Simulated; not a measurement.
Input for the program (plane-wave DFT, PAW):

```yaml
crystal:
  lattice:
    - [3.2689205931, 0.0, 0.0]
    - [0.0, 3.8428661683, 0.0]
    - [0.0, 0.0, 8.0163128173]
  atoms:
    - { symbol: Cr, position: [0.5, 0.5, 0.1033575737], spin: 2.8 }
    - { symbol: Cr, position: [0.0, 0.0, 0.8966424263], spin: 2.8 }
    - { symbol: Br, position: [0.0, 0.5, 0.3321153557] }
    - { symbol: Br, position: [0.5, 0.0, 0.6678846443] }
    - { symbol: O, position: [0.0, 0.5, 0.9502034043] }
    - { symbol: O, position: [0.5, 0.0, 0.0497965957] }
basis:
  ecutwfc: 420
kpoints:
  mp_grid: { grid: [8, 8, 4] }
hamiltonian:
  xc: pbe
  dispersion: d3bj
  hubbard: { sites: [{ species: Cr, l: d, u_eff: 3.7 }] }
scf:
  occupations: { method: gaussian, width: 0.02 }
output:
  forces: true
  stress: true
  eigenvalues: true
  populations: true
magnetization:
  spin_polarized: true
relax:
  adjacent_minimum: "off"
  f_tol: 0.01
  max_steps: 30
  cell: { stress_tol: 0.1, fix: [volume] }
```

It can be run as
```bash
dft run input.yaml --threads 1 --pin off --backend cpu --events-out ev --progress --plain --runs-dir out  # memory cap (--max-ram) not shown
```

Level of theory: DFT PBE+U+D3(BJ), scalar-relativistic, plane waves, PAW.

Abridged output:

```
Cr: projections on atomic orbitals take those of the free atom [Ne] 3s2 3p6 3d5 4s1, of charge +0.00 (hamiltonian.pseudopotentials.projection_atoms); the dataset's partial waves leave at most 7.0e-7 of an orbital's norm unspanned inside its sphere
Br: projections on atomic orbitals take those of the free atom [Ar 3d10] 4s2 4p5, of charge +0.00 (hamiltonian.pseudopotentials.projection_atoms); the dataset's partial waves leave at most 2.8e-6 of an orbital's norm unspanned inside its sphere
O: projections on atomic orbitals take those of the free atom [He] 2s2 2p4, of charge +0.00 (hamiltonian.pseudopotentials.projection_atoms); the dataset's partial waves leave at most 1.9e-8 of an orbital's norm unspanned inside its sphere
Pseudopotentials: kind: paw
Pseudopotential: Cr, paw, valence charge 14, recommended cutoff 420 eV (normal)
Pseudopotential: Br, paw, valence charge 7, recommended cutoff 420 eV (normal)
Pseudopotential: O, paw, valence charge 6, recommended cutoff 420 eV (normal)
Functional definition: PBE
Crystal: 6 atoms, lattice volume = 100.701 Å³
Basis set: ecut = 420 eV, 1993 PW (Γ), exchange–correlation on 48×54×108 points (8 copies of the dense FFT grid, shifted against one another)
Bands: 36, of which v1, the nominal top of the filled ones, is band 27 counted from 1 (26 counted from 0)
Symmetry: 8 space group operations
Space group: Pmmn (ITA 59), of the structure as read, at distance tolerance 4.7e-5 Å
Magnetic group: BNS 59.405 (UNI 503), of the structure as read, at distance tolerance 4.7e-5 Å
k-points: 75 of 256
Initial density: superposition of atomic densities (chi_scale 0.1, normalization cell, long waves kept (reshape's long-wave potential 0.05 eV rms))
Starting moments: Σ|m| = 5.6 μB on 2 of 6 sites
Initial wavefunctions: pseudopotential atomic-orbital guess
Functional: x = pbe(κ = 0.804, μ = 0.21951497), c = pbe(β = 0.06672455)
SCF iter   1: F=—  HF=-13454.800638 eV  |F-HF|=—  |Δ(HF+E_count)|=         —  Δρ=4.71e-2 (↑4.71e-2 ↓4.65e-2) dr2=1.54e0  dr2_m=1.72e0  M=6.000 μB ∫|m|=7.070 μB  β_m=1.00  ethr=2.80e-3  ⟨swp⟩=1.0  Hψ=29015  notcnv=0
spin=Collinear: Kerker preconditioning applied to the charge; magnetization (m = ρ↑ − ρ↓) channel mixes plain (no charge-response kernel on spin).
SCF iter   2: F=—  HF=-13455.884898 eV  |F-HF|=—  |Δ(HF+E_count)|=    1.08e0  Δρ=1.65e-2 (↑1.65e-2 ↓1.39e-2) dr2=9.39e-1  dr2_m=1.03e-2  M=6.000 μB ∫|m|=7.118 μB  β_m=1.00  ethr=2.80e-3  ⟨swp⟩=2.2  Hψ=7684  notcnv=0
spin=Collinear: Resta preconditioning applied to the charge; magnetization (m = ρ↑ − ρ↓) channel mixes plain (no charge-response kernel on spin).
SCF iter   3: F=—  HF=-13456.482050 eV  |F-HF|=—  |Δ(HF+E_count)|=   5.97e-1  Δρ=1.06e-2 (↑1.06e-2 ↓7.25e-3) dr2=2.92e-1  dr2_m=5.47e-3  M=6.000 μB ∫|m|=7.139 μB  β_m=1.00  ethr=1.74e-3  ⟨swp⟩=2.3  Hψ=9777  notcnv=0  defer=149
SCF iter   4: F=—  HF=-13456.784086 eV  |F-HF|=—  |Δ(HF+E_count)|=   3.02e-1  Δρ=4.23e-3 (↑3.48e-3 ↓4.23e-3) dr2=5.67e-2  dr2_m=1.87e-3  M=6.000 μB ∫|m|=7.030 μB  β_m=0.30  ethr=5.40e-4  ⟨swp⟩=2.0  Hψ=7278  notcnv=0  defer=296
SCF iter   5: F=—  HF=-13456.984387 eV  |F-HF|=—  |Δ(HF+E_count)|=   2.00e-1  Δρ=4.14e-3 (↑4.14e-3 ↓2.05e-3) dr2=2.34e-2  dr2_m=4.39e-3  M=6.000 μB ∫|m|=6.954 μB  β_m=0.30  ethr=1.05e-4  ⟨swp⟩=2.0  Hψ=8893  notcnv=0  defer=298
SCF iter   6: F=—  HF=-13457.102052 eV  |F-HF|=—  |Δ(HF+E_count)|=   1.18e-1  Δρ=2.42e-3 (↑2.42e-3 ↓2.06e-3) dr2=4.66e-3  dr2_m=3.55e-3  M=6.000 μB ∫|m|=6.911 μB  β_m=0.30  ethr=4.33e-5  ⟨swp⟩=2.0  Hψ=8620  notcnv=0  defer=299
SCF iter   7: F=—  HF=-13457.168406 eV  |F-HF|=—  |Δ(HF+E_count)|=   6.64e-2  Δρ=1.97e-3 (↑1.84e-3 ↓1.97e-3) dr2=5.71e-4  dr2_m=3.08e-3  M=6.000 μB ∫|m|=6.872 μB  β_m=0.30  ethr=8.64e-6  ⟨swp⟩=2.0  Hψ=10725  notcnv=0  defer=299
SCF iter   8: F=—  HF=-13457.203519 eV  |F-HF|=—  |Δ(HF+E_count)|=   3.51e-2  Δρ=2.92e-3 (↑2.92e-3 ↓1.19e-3) dr2=3.68e-3  dr2_m=3.84e-3  M=6.000 μB ∫|m|=6.824 μB  β_m=0.30  ethr=1.06e-6  ⟨swp⟩=2.3  Hψ=10352  notcnv=0  defer=299
SCF iter   9: F=—  HF=-13457.224104 eV  |F-HF|=—  |Δ(HF+E_count)|=   2.06e-2  Δρ=2.83e-3 (↑2.83e-3 ↓1.05e-3) dr2=4.32e-3  dr2_m=3.40e-3  M=6.000 μB ∫|m|=6.789 μB  β_m=0.30  ethr=1.06e-6  ⟨swp⟩=2.0  Hψ=9446  notcnv=0  defer=299
SCF iter  10: F=—  HF=-13457.235733 eV  |F-HF|=—  |Δ(HF+E_count)|=   1.16e-2  Δρ=2.44e-3 (↑2.44e-3 ↓1.03e-3) dr2=2.92e-3  dr2_m=2.73e-3  M=6.000 μB ∫|m|=6.762 μB  β_m=0.30  ethr=1.06e-6  ⟨swp⟩=2.0  Hψ=9486  notcnv=0  defer=299
SCF iter  11: F=—  HF=-13457.242317 eV  |F-HF|=—  |Δ(HF+E_count)|=   6.58e-3  Δρ=1.93e-3 (↑1.93e-3 ↓1.07e-3) dr2=1.12e-3  dr2_m=2.07e-3  M=6.000 μB ∫|m|=6.739 μB  β_m=0.30  ethr=1.06e-6  ⟨swp⟩=2.2  Hψ=9112  notcnv=0  defer=299
SCF iter  12: F=—  HF=-13457.246179 eV  |F-HF|=—  |Δ(HF+E_count)|=   3.86e-3  Δρ=1.28e-3 (↑1.21e-3 ↓1.28e-3) dr2=9.65e-6  dr2_m=1.43e-3  M=6.000 μB ∫|m|=6.722 μB  β_m=0.30  ethr=1.06e-6  ⟨swp⟩=2.3  Hψ=9169  notcnv=0  defer=299
SCF iter  13: F=—  HF=-13457.248621 eV  |F-HF|=—  |Δ(HF+E_count)|=   2.44e-3  Δρ=1.33e-3 (↑1.33e-3 ↓9.85e-4) dr2=1.66e-4  dr2_m=1.23e-3  M=6.000 μB ∫|m|=6.703 μB  β_m=0.30  ethr=1.79e-8  ⟨swp⟩=3.0  Hψ=10724  notcnv=0  defer=299
SCF iter  14: F=—  HF=-13457.250192 eV  |F-HF|=—  |Δ(HF+E_count)|=   1.57e-3  Δρ=1.14e-3 (↑7.35e-4 ↓1.14e-3) dr2=2.42e-4  dr2_m=8.09e-4  M=6.000 μB ∫|m|=6.692 μB  β_m=0.30  ethr=1.79e-8  ⟨swp⟩=3.0  Hψ=11617  notcnv=0  defer=299
SCF iter  15: F=—  HF=-13457.251140 eV  |F-HF|=—  |Δ(HF+E_count)|=   9.48e-4  Δρ=1.07e-3 (↑1.07e-3 ↓7.39e-4) dr2=1.45e-4  dr2_m=7.55e-4  M=6.000 μB ∫|m|=6.676 μB  β_m=0.30  ethr=1.79e-8  ⟨swp⟩=2.5  Hψ=10459  notcnv=0  defer=299
Mixer restart at iter 15: flushing history
spin-set hold released at iteration 15 (site moments contracting): the magnetisation degrees of freedom join the quasi-Newton model from the next iteration; the mixer history was flushed
SCF iter  16: F=—  HF=-13457.251805 eV  |F-HF|=—  |Δ(HF+E_count)|=   6.64e-4  Δρ=8.68e-4 (↑8.68e-4 ↓6.86e-4) dr2=5.96e-5  dr2_m=5.55e-4  M=6.000 μB ∫|m|=6.666 μB  β_m=0.52  ethr=1.79e-8  ⟨swp⟩=2.1  Hψ=9167  notcnv=0  defer=299
SCF iter  17: F=—  HF=-13457.253079 eV  |F-HF|=—  |Δ(HF+E_count)|=   1.27e-3  Δρ=5.60e-4 (↑5.60e-4 ↓1.70e-4) dr2=1.63e-4  dr2_m=1.21e-4  M=6.000 μB ∫|m|=6.627 μB  β_m=0.60  ethr=1.79e-8  ⟨swp⟩=3.0  Hψ=11417  notcnv=0  defer=299
Mixer restart at iter 17: flushing history
SCF iter  18: F=—  HF=-13455.617256 eV  |F-HF|=—  |Δ(HF+E_count)|=         —  Δρ=1.22e-3 (↑1.22e-3 ↓6.29e-4) dr2=5.48e-4  dr2_m=6.72e-4  M=6.000 μB ∫|m|=6.556 μB  β_m=1.00  ethr=1.79e-8  ⟨swp⟩=4.5  Hψ=16541  notcnv=0  defer=299
Mixer restart at iter 18: flushing history
SCF iter  19: F=—  HF=-13457.252473 eV  |F-HF|=—  |Δ(HF+E_count)|=    1.64e0  Δρ=7.99e-4 (↑7.99e-4 ↓1.86e-4) dr2=5.42e-4  dr2_m=1.54e-4  M=6.000 μB ∫|m|=6.573 μB  β_m=0.60  ethr=9.26e-5  ⟨swp⟩=2.0  Hψ=7801  notcnv=0  defer=299
SCF iter  20: F=—  HF=-13457.252895 eV  |F-HF|=—  |Δ(HF+E_count)|=   4.22e-4  Δρ=5.06e-4 (↑5.06e-4 ↓1.28e-4) dr2=1.47e-4  dr2_m=8.42e-5  M=6.000 μB ∫|m|=6.584 μB  β_m=0.80  ethr=1.00e-6  ⟨swp⟩=2.1  Hψ=7459  notcnv=0  defer=299
   ...
SCF 1 converged in 29 iterations: F = -13457.253196 eV  dr2 = 2.76e-9
relax step   1: F+E_penalty+E_count = -13457.25319570 eV  Δ(F+E_penalty+E_count) = +0.000e0 eV  max|allowed force component| = 2.741e-1 eV/Å  Δτ_max = 0.0000 Å  P = +4.559 GPa  Ω = 100.701 Å³  fix = [volume]  reactions: volume +4.559 GPa (29 SCF iters, dr2 threshold 1.00e-7 eV, accepted)
Basis set: ecut = 420 eV, 1997 PW (Γ), exchange–correlation on 48×54×108 points (8 copies of the dense FFT grid, shifted against one another)
Initial density: handed on by an earlier stage of this run
Starting moments: Σ|m| = 5.6 μB on 2 of 6 sites; this step starts from the density that it was given
Initial wavefunctions: those handed on with the density
SCF iter   1: F=—  HF=-13457.269265 eV  |F-HF|=—  |Δ(HF+E_count)|=         —  Δρ=2.92e-3 (↑2.92e-3 ↓1.75e-3) dr2=1.27e-2  dr2_m=2.20e-3  M=6.000 μB ∫|m|=6.631 μB  β_m=0.30  ethr=2.37e-5  ⟨swp⟩=2.1  Hψ=27822  notcnv=0
spin=Collinear: Resta preconditioning applied to the charge; magnetization (m = ρ↑ − ρ↓) channel mixes plain (no charge-response kernel on spin).
SCF iter   2: F=—  HF=-13457.269784 eV  |F-HF|=—  |Δ(HF+E_count)|=   5.19e-4  Δρ=2.00e-3 (↑2.00e-3 ↓1.17e-3) dr2=3.87e-3  dr2_m=1.20e-3  M=6.000 μB ∫|m|=6.640 μB  β_m=0.52  ethr=2.35e-5  ⟨swp⟩=2.0  Hψ=7040  notcnv=0
SCF iter   3: F=—  HF=-13457.271420 eV  |F-HF|=—  |Δ(HF+E_count)|=   1.64e-3  Δρ=5.91e-4 (↑5.91e-4 ↓3.96e-4) dr2=1.87e-4  dr2_m=1.32e-4  M=6.000 μB ∫|m|=6.654 μB  β_m=0.69  ethr=7.16e-6  ⟨swp⟩=2.4  Hψ=9609  notcnv=0
SCF iter   4: F=—  HF=-13457.271682 eV  |F-HF|=—  |Δ(HF+E_count)|=   2.62e-4  Δρ=1.83e-4 (↑1.83e-4 ↓6.60e-5) dr2=3.32e-5  dr2_m=8.30e-6  M=6.000 μB ∫|m|=6.663 μB  β_m=0.83  ethr=3.46e-7  ⟨swp⟩=2.3  Hψ=9558  notcnv=0
SCF iter   5: F=—  HF=-13457.271699 eV  |F-HF|=—  |Δ(HF+E_count)|=   1.70e-5  Δρ=1.29e-4 (↑9.60e-5 ↓1.29e-4) dr2=4.02e-5  dr2_m=9.39e-7  M=6.000 μB ∫|m|=6.666 μB  β_m=0.69  ethr=6.15e-8  ⟨swp⟩=3.0  Hψ=10784  notcnv=0
SCF iter   6: F=—  HF=-13457.271695 eV  |F-HF|=—  |Δ(HF+E_count)|=   4.22e-6  Δρ=3.50e-5 (↑3.33e-5 ↓3.50e-5) dr2=1.83e-6  dr2_m=7.05e-7  M=6.000 μB ∫|m|=6.668 μB  β_m=0.85  ethr=6.15e-8  ⟨swp⟩=2.3  Hψ=7711  notcnv=0
SCF iter   7: F=-13457.271696 eV  HF=-13457.271696 eV  |F-HF|=2.36e-8  |Δ(HF+E_count)|=   1.03e-6  Δρ=9.31e-6 (↑6.10e-6 ↓9.31e-6) dr2=7.66e-8  dr2_m=3.24e-8  M=6.000 μB ∫|m|=6.669 μB  ethr=1.11e-9  ⟨swp⟩=6.2  Hψ=22009  notcnv=0
SCF 2 converged in 7 iterations: F = -13457.271696 eV  dr2 = 7.66e-8
relax step   2: F+E_penalty+E_count = -13457.27169562 eV  Δ(F+E_penalty+E_count) = -1.850e-2 eV  max|allowed force component| = 1.341e-1 eV/Å  Δτ_max = 0.0571 Å  P = +2.603 GPa  Ω = 100.701 Å³  fix = [volume]  reactions: volume +2.603 GPa (7 SCF iters, dr2 threshold 6.00e-7 eV, accepted)
SCF iter   1: F=—  HF=-13457.273621 eV  |F-HF|=—  |Δ(HF+E_count)|=         —  Δρ=3.90e-4 (↑3.90e-4 ↓2.42e-4) dr2=3.44e-4  dr2_m=3.23e-5  M=6.000 μB ∫|m|=6.670 μB  β_m=0.30  ethr=5.76e-7  ⟨swp⟩=3.0  Hψ=27376  notcnv=0
spin=Collinear: Resta preconditioning applied to the charge; magnetization (m = ρ↑ − ρ↓) channel mixes plain (no charge-response kernel on spin).
SCF iter   2: F=—  HF=-13457.273622 eV  |F-HF|=—  |Δ(HF+E_count)|=   1.49e-6  Δρ=2.58e-4 (↑2.58e-4 ↓1.52e-4) dr2=1.13e-4  dr2_m=1.68e-5  M=6.000 μB ∫|m|=6.669 μB  β_m=0.45  ethr=5.76e-7  ⟨swp⟩=1.0  Hψ=5402  notcnv=0
SCF iter   3: F=—  HF=-13457.273644 eV  |F-HF|=—  |Δ(HF+E_count)|=   2.17e-5  Δρ=1.05e-4 (↑1.05e-4 ↓6.76e-5) dr2=1.92e-5  dr2_m=2.66e-6  M=6.000 μB ∫|m|=6.669 μB  β_m=0.50  ethr=2.10e-7  ⟨swp⟩=2.6  Hψ=7911  notcnv=0
SCF iter   4: F=—  HF=-13457.273650 eV  |F-HF|=—  |Δ(HF+E_count)|=   5.84e-6  Δρ=2.45e-5 (↑2.45e-5 ↓2.18e-5) dr2=2.09e-6  dr2_m=8.58e-8  M=6.000 μB ∫|m|=6.669 μB  β_m=0.70  ethr=3.55e-8  ⟨swp⟩=2.4  Hψ=8397  notcnv=0
SCF iter   5: F=-13457.273651 eV  HF=-13457.273651 eV  |F-HF|=2.41e-8  |Δ(HF+E_count)|=   5.75e-7  Δρ=9.84e-6 (↑9.84e-6 ↓8.31e-6) dr2=2.35e-7  dr2_m=1.01e-8  M=6.000 μB ∫|m|=6.669 μB  ethr=1.11e-9  ⟨swp⟩=6.5  Hψ=21932  notcnv=0
SCF 3 converged in 5 iterations: F = -13457.273651 eV  dr2 = 2.35e-7
relax step   3: F+E_penalty+E_count = -13457.27365060 eV  Δ(F+E_penalty+E_count) = -1.955e-3 eV  max|allowed force component| = 5.728e-2 eV/Å  Δτ_max = 0.0037 Å  P = +2.576 GPa  Ω = 100.701 Å³  fix = [volume]  reactions: volume +2.576 GPa (5 SCF iters, dr2 threshold 6.00e-7 eV, accepted)
Basis set: ecut = 420 eV, 2001 PW (Γ), exchange–correlation on 48×54×108 points (8 copies of the dense FFT grid, shifted against one another)
SCF iter   1: F=—  HF=-13457.273908 eV  |F-HF|=—  |Δ(HF+E_count)|=         —  Δρ=3.15e-4 (↑3.15e-4 ↓1.62e-4) dr2=1.22e-4  dr2_m=2.27e-5  M=6.000 μB ∫|m|=6.670 μB  β_m=0.30  ethr=2.20e-7  ⟨swp⟩=3.3  Hψ=25579  notcnv=0
spin=Collinear: Resta preconditioning applied to the charge; magnetization (m = ρ↑ − ρ↓) channel mixes plain (no charge-response kernel on spin).
SCF iter   2: F=—  HF=-13457.273913 eV  |F-HF|=—  |Δ(HF+E_count)|=   5.11e-6  Δρ=2.09e-4 (↑2.09e-4 ↓9.62e-5) dr2=3.69e-5  dr2_m=1.19e-5  M=6.000 μB ∫|m|=6.669 μB  β_m=0.45  ethr=2.20e-7  ⟨swp⟩=1.2  Hψ=5710  notcnv=0
SCF iter   3: F=—  HF=-13457.273928 eV  |F-HF|=—  |Δ(HF+E_count)|=   1.49e-5  Δρ=9.27e-5 (↑9.27e-5 ↓4.45e-5) dr2=8.38e-6  dr2_m=2.31e-6  M=6.000 μB ∫|m|=6.669 μB  β_m=0.52  ethr=6.83e-8  ⟨swp⟩=2.6  Hψ=9447  notcnv=0
SCF iter   4: F=—  HF=-13457.273933 eV  |F-HF|=—  |Δ(HF+E_count)|=   4.52e-6  Δρ=1.86e-5 (↑1.86e-5 ↓1.23e-5) dr2=6.87e-7  dr2_m=6.53e-8  M=6.000 μB ∫|m|=6.669 μB  β_m=0.74  ethr=1.55e-8  ⟨swp⟩=2.3  Hψ=8627  notcnv=0
SCF iter   5: F=-13457.273933 eV  HF=-13457.273933 eV  |F-HF|=5.05e-8  |Δ(HF+E_count)|=   4.89e-7  Δρ=8.47e-6 (↑8.47e-6 ↓4.34e-6) dr2=1.43e-7  dr2_m=1.21e-8  M=6.000 μB ∫|m|=6.669 μB  ethr=3.80e-10  ⟨swp⟩=6.0  Hψ=20099  notcnv=0
SCF 4 converged in 5 iterations: F = -13457.273933 eV  dr2 = 1.43e-7
relax step   4: F+E_penalty+E_count = -13457.27393328 eV  Δ(F+E_penalty+E_count) = -2.827e-4 eV  max|allowed force component| = 3.545e-3 eV/Å  Δτ_max = 0.0035 Å  P = +2.516 GPa  Ω = 100.701 Å³  energy of the carried Pulay correction = -3.028e-17 eV  fix = [volume]  reactions: volume +2.516 GPa (5 SCF iters, dr2 threshold 2.05e-7 eV, accepted)
Initial wavefunctions: pseudopotential atomic-orbital guess (no wavefunctions were taken with the density)
SCF iter   1: F=—  HF=-13457.273899 eV  |F-HF|=—  |Δ(HF+E_count)|=         —  Δρ=7.73e-5 (↑7.73e-5 ↓5.25e-5) dr2=8.84e-7  dr2_m=3.21e-7  M=6.000 μB ∫|m|=6.669 μB  β_m=0.30  ethr=3.60e-7  ⟨swp⟩=4.3  Hψ=40120  notcnv=0
spin=Collinear: Resta preconditioning applied to the charge; magnetization (m = ρ↑ − ρ↓) channel mixes plain (no charge-response kernel on spin).
SCF iter   2: F=—  HF=-13457.274021 eV  |F-HF|=—  |Δ(HF+E_count)|=   1.22e-4  Δρ=5.42e-5 (↑5.42e-5 ↓3.70e-5) dr2=4.18e-7  dr2_m=1.56e-7  M=6.000 μB ∫|m|=6.669 μB  β_m=0.63  ethr=1.64e-9  ⟨swp⟩=2.9  Hψ=10080  notcnv=0
SCF iter   3: F=—  HF=-13457.274138 eV  |F-HF|=—  |Δ(HF+E_count)|=   1.16e-4  Δρ=5.98e-6 (↑5.98e-6 ↓3.69e-6) dr2=5.46e-8  dr2_m=2.35e-9  M=6.000 μB ∫|m|=6.669 μB  β_m=0.55  ethr=7.73e-10  ⟨swp⟩=2.0  Hψ=8087  notcnv=0
SCF iter   4: F=—  HF=-13457.274138 eV  |F-HF|=—  |Δ(HF+E_count)|=   3.27e-7  Δρ=1.57e-6 (↑1.57e-6 ↓9.59e-7) dr2=4.07e-9  dr2_m=3.55e-10  M=6.000 μB ∫|m|=6.669 μB  β_m=0.58  ethr=1.01e-10  ⟨swp⟩=2.5  Hψ=8762  notcnv=0
SCF iter   5: F=—  HF=-13457.274138 eV  |F-HF|=—  |Δ(HF+E_count)|=   1.11e-9  Δρ=8.64e-7 (↑8.64e-7 ↓4.37e-7) dr2=8.48e-10  dr2_m=1.46e-10  M=6.000 μB ∫|m|=6.669 μB  β_m=0.79  ethr=7.53e-12  ⟨swp⟩=2.3  Hψ=7754  notcnv=0
SCF iter   6: F=-13457.274138 eV  HF=-13457.274138 eV  |F-HF|=8.91e-11  |Δ(HF+E_count)|=   6.23e-9  Δρ=1.45e-7 (↑1.45e-7 ↓9.52e-8) dr2=4.30e-11  dr2_m=3.73e-12  M=6.000 μB ∫|m|=6.669 μB  ethr=1.00e-12  ⟨swp⟩=5.1  Hψ=18328  notcnv=0
SCF 5 converged in 6 iterations: F = -13457.274138 eV  dr2 = 4.30e-11
SCF converged after 6 iterations
Magnetization: 6.0000 μB (30.0000 up, 24.0000 down)
Absolute magnetization: 6.6659 μB (∫|ρ↑−ρ↓|, with the PAW one-centre terms)
Spin contamination: 0.1202 ħ² per cell (⟨S²⟩ above its minimum at these occupations)
Per-site moments (μB) at R_I (Å): [(2.52276041, 0.81739753), (2.52276041, 0.81739753), (-0.06327642, 1.01949581), (-0.06327642, 1.01949581), (-0.06135021, 0.81739753), (-0.06135021, 0.81739753)]
Free energy (F): -13457.274138 eV
Harris-Foulkes:  -13457.274138 eV  (|F-HF|=8.91e-11)
Internal energy: -13457.274138 eV  (E = F + TS)
E sigma→0 (E₀):  -13457.274138 eV
Fermi energy:    7.837777 eV
--- Per-component energies (eV) ---
  E_band       = -639.758314
  E_kinetic    = 1297.339671
  E_local      = -7763.524037  (includes V_loc(G=0)·N_el)
  E_nonlocal   = 399.015723
  E_hartree    = 3378.447375
  E_xc         = -953.370529
  E_vxc        = -748.254495  (∫ρ·V_xc dr)
  E_hubbard    = 3.946754  (on-site DFT+U / exact-exchange correction)
  E_vhub       = -8.384208  (the Hubbard potential's part of the band-sum identity)
  E_paw        = -7201.158910  (= ΣΔE_a)
  E_vpaw       = -572.851056  (= ΣTr[D̂ρ^β])
  E_aug_tail   = 0.005601  (compensation charges beyond the density's cutoff)
  E_ewald      = -2616.584387
  E_disp       = -1.391398  (pairwise vdW)
  E_smearing   =  0.000000  (= −TS)
--- Forces (eV/Å), atoms counted from 1 ---
  atom   1  Cr     0.00000000     0.00000000    -0.00123166
  atom   2  Cr     0.00000000     0.00000000     0.00123166
  atom   3  Br     0.00000000     0.00000000     0.00225663
  atom   4  Br     0.00000000     0.00000000    -0.00225663
  atom   5  O      0.00000000     0.00000000    -0.00352682
  atom   6  O      0.00000000     0.00000000     0.00352682
--- Stress (GPa, compression-positive) ---
        2.570302       0.000000       0.000000
        0.000000       2.506724       0.000000
        0.000000       0.000000       2.479686
  P = ⅓ Tr σ = 2.5189 GPa (25.189 kbar)
--- Band table (eV; the first three rows and the last of 150) ---
  k-point 0 ↑: bands = ["-65.9292", "-65.9147", "-37.2836", "-37.2687", "-37.2651", "-37.2298", "-37.2232", "-37.2181", "-11.7871", "-10.4792", "-7.5975", "-7.2352", "0.6589", "0.8862", "2.0249", "2.2126", "3.6250", "3.6301", "3.6888", "3.7526", "4.4431", "4.5278", "4.7637", "4.9534", "4.9955", "5.6258", "6.1899", "6.4624", "6.7485", "6.9855", "8.8775", "9.3153", "9.4115", "9.5522", "12.3124", "13.9285"]
  k-point 1 ↑: bands = ["-65.9292", "-65.9146", "-37.2836", "-37.2687", "-37.2651", "-37.2298", "-37.2232", "-37.2180", "-11.7865", "-10.4794", "-7.6321", "-7.1932", "0.6590", "0.7913", "2.1251", "2.2132", "3.5976", "3.6250", "3.7418", "3.7856", "4.4430", "4.6294", "4.7482", "4.9445", "4.9594", "5.7180", "6.0366", "6.3597", "6.5527", "7.1524", "8.7995", "9.3686", "9.3705", "9.6251", "12.7354", "14.0055"]
  k-point 2 ↑: bands = ["-65.9293", "-65.9145", "-37.2836", "-37.2687", "-37.2651", "-37.2298", "-37.2232", "-37.2180", "-11.7858", "-10.4795", "-7.6609", "-7.1571", "0.6592", "0.7097", "2.2083", "2.2138", "3.5686", "3.6250", "3.7312", "3.9068", "4.4430", "4.7296", "4.7873", "4.8654", "4.9275", "5.8534", "5.8746", "6.2139", "6.4263", "7.2481", "8.7455", "9.3438", "9.4062", "9.6794", "13.5931", "13.8006"]
  k-point 74 ↓: bands = ["-62.7727", "-62.7727", "-34.2760", "-34.2760", "-34.1750", "-34.1750", "-34.0911", "-34.0911", "-10.7282", "-10.7282", "-6.7160", "-6.7160", "1.1640", "1.1640", "3.0416", "3.0416", "3.5509", "3.5509", "3.6001", "3.6001", "4.6021", "4.6021", "5.3859", "5.3859", "10.6701", "10.6701", "11.0802", "11.0802", "11.3339", "11.3339", "11.4978", "11.4978", "11.9541", "11.9541", "14.6437", "14.6437"]
Occupation matrices written to <dir>
--- Relaxed structure (4 steps of the walk, 4 accepted, 1 SCFs on fresh bases) ---
  F+E_penalty+E_count = -13457.27413787 eV   max|allowed force component| = 3.527e-3 eV/Å   (the final SCF, on the basis selected at the relaxed cell)
  cell:  # Å, volume = 100.7011 Å³
    - [3.28933788, 0.0, 0.0]
    - [0.0, 3.86992975, 0.0]
    - [0.0, 0.0, 7.91084213]
  atoms:
    - { symbol: Cr, position: [0.5, 0.5, 0.10551223] }
    - { symbol: Cr, position: [0.0, 0.0, 0.89448776] }
    - { symbol: Br, position: [0.0, 0.5, 0.33871508] }
    - { symbol: Br, position: [0.5, 0.0, 0.66128491] }
    - { symbol: O, position: [0.0, 0.5, 0.94849401] }
    - { symbol: O, position: [0.5, 0.0, 0.05150598] }
--- Löwdin populations: 6 sites ---
  site symbol q [e]    m [muB]
     0     Cr     12.8564     3.0835
     1     Cr     12.8564     3.0835
     2     Br      7.1996    -0.0769
     3     Br      7.1996    -0.0769
     4      O      6.7973    -0.0539
     5      O      6.7973    -0.0539
  spilling = 0.005431 (of n_electrons = 54.000000)
```

The relaxation met its thresholds.

The state reached may not be the lowest one. Moments started parallel, and an antiferromagnetic order may lie lower. An atom lies near a switch of its D3 coefficient C6 between reference coordination numbers, so the dispersion energy changes steeply there and can make or shift the minimum.

Wall-clock times: PBE+D3(BJ) cell relaxation (4 atoms), 27 s on one thread of Intel Xeon 6975P-C (Granite Rapids); PBE+U+D3(BJ) fixed-volume relaxation (6 atoms), 4 min on one thread (processor not recorded). Each time covers all that its run computed. Some hosts were shared, so the times are rough. The program was a development build.
